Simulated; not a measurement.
# SiS2 (I-42d): zone-centre phonons and dielectric response

Perturbation theory with PBEsol in a PAW code on the PBEsol cell, ground state and force constants on a 6×6×6 mesh. Spin-unpolarised throughout; all numbers are computed.

The symmetry is I-42d (No. 122, tetragonal); conventional cell a = 5.506 Å, c = 8.598 Å, 21.72 Å³ an atom. Si is surrounded by 4 S at 2.14 Å; S is surrounded by 2 Si at 2.14 Å.

```
Si S
1.0
    -2.75321    2.75321    4.29878
     2.75321   -2.75321    4.29878
     2.75321    2.75321   -4.29878
Si S
2 4
Direct
  0.00000 0.00000 0.00000
  0.75000 0.25000 0.50000
  0.37500 0.34995 0.47495
  0.65005 0.12500 0.02505
  0.87500 0.90005 0.52505
  0.09995 0.62500 0.97495
```

Optical modes without the longitudinal term:
```csv
ω (cm⁻¹),degeneracy,"IR intensity, summed over the level ((D/Å)²/amu)"
114,2,0.57
165,1,0.00
198,1,3.43
228,2,1.03
272,1,0.00
312,1,0.00
400,1,0.00
452,1,19.48
477,1,0.00
490,2,40.55
541,2,6.55
```

All optical modes at Γ are real, from 114 to 541 cm⁻¹ without the longitudinal term; this says nothing of other wave vectors. With the long-range field the highest mode reaches 571 cm⁻¹. Of the real levels 6 are infrared active, the strongest at 490 cm⁻¹.

The clamped-ion dielectric constant comes out as 5.46 along x and y, 5.58 along z. With the ions relaxed, ε⁰ is 7.6 along x and y, 8.6 along z. Born charges, averaged over directions: Si +2.98, S -1.49 e.

For comparison, on the r2SCAN cell the mean ε∞ is 4.84 with r2SCAN (ground state on 6×6×6; least gap 3.54 eV), 5.18 with PBE (ground state on 6×6×6; least gap 3.19 eV).

Timing: 8 timed runs behind this took 9.7 s to 4 min of wall time each (median 32 s), on 2 threads of AMD EPYC 7R13 (Zen 3). Among them: PBE band structure (6 atoms), 9.7 s; r2SCAN single point (6 atoms), 11 s; PBE relaxation (6 atoms), 22 s; PBEsol relaxation (6 atoms), 23 s; r2SCAN relaxation (6 atoms), 41 s; PBEsol phonon run, 2.7 min. The times give a sense of scale, and aren't a controlled comparison. The hosts were shared, so the times are rough. The program was a development build.
